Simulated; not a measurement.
MgNi3C:

```
Ni Mg C
1.0
     3.80890    0.00000    0.00000
     0.00000    3.80890    0.00000
     0.00000    0.00000    3.80890
Ni Mg C
3 1 1
Direct
  0.50000 0.50000 0.00000
  0.50000 0.00000 0.50000
  0.00000 0.50000 0.50000
  0.00000 0.00000 0.00000
  0.50000 0.50000 0.50000
```

```yaml
Program: an electronic-structure code
Task: relaxation of cell and atoms
Functional: revPBE
Dispersion: D3(BJ)
Potentials_or_basis: built-in PAW
Cutoff: "420 eV (not typed: the program's choice for these potentials)"
k_mesh: 7 × 7 × 7
Occupations: fermi-dirac, width 0.05 eV
Spin: collinear spin, ferromagnetic start
Starting_moments: "[1.0, 1.0, 1.0, 0.0, 0.0] μB"
```

At the start: volume 11.05 Å³/atom.

**Question.** How do energy, volume and symmetry change on relaxing?

**Answer.** It ends after 5 steps and the volume is 10.65 Å³/atom (-3.6 %); space group Pm-3m (No. 221, to 0.05 Å); moment 0.00 μB per cell.

The path:
```csv
step,energy change (eV),largest force (eV/Å),volume (Å³)
1,0.0000,0.0000,55.26
2,-0.0324,0.0000,54.24
3,-0.0440,0.0000,53.17
4,-0.0440,0.0000,53.25
5,-0.0422,0.0000,53.25
```

Final structure:
```
Ni Mg C
1.0
     3.76209    0.00000    0.00000
     0.00000    3.76209    0.00000
     0.00000    0.00000    3.76209
Ni Mg C
3 1 1
Direct
  0.50000 0.50000 0.00000
  0.50000 0.00000 0.50000
  0.00000 0.50000 0.50000
  0.00000 0.00000 0.00000
  0.50000 0.50000 0.50000
```

Caveat: the plane-wave basis is chosen anew once the cell has moved, so the energies of steps on either side of that aren't comparable; the PAW data sets come from PBE, with cores solved anew for the run's functional, which leaves a small shift of forces and pressure; the starting moments weren't kept.

Time and hardware: the revPBE+D3(BJ) cell relaxation behind this (5 atoms in its input) took 16 s of wall time on 2 threads of Intel Xeon Platinum 8488C (Sapphire Rapids), with a peak memory of 0.46 GiB. Command: `dft run input.yaml --threads 2 --pin off --max-ram 5632MiB --backend cpu --events-out ev --progress --plain --runs-dir out`. The host was shared with other jobs. The program was a development build.
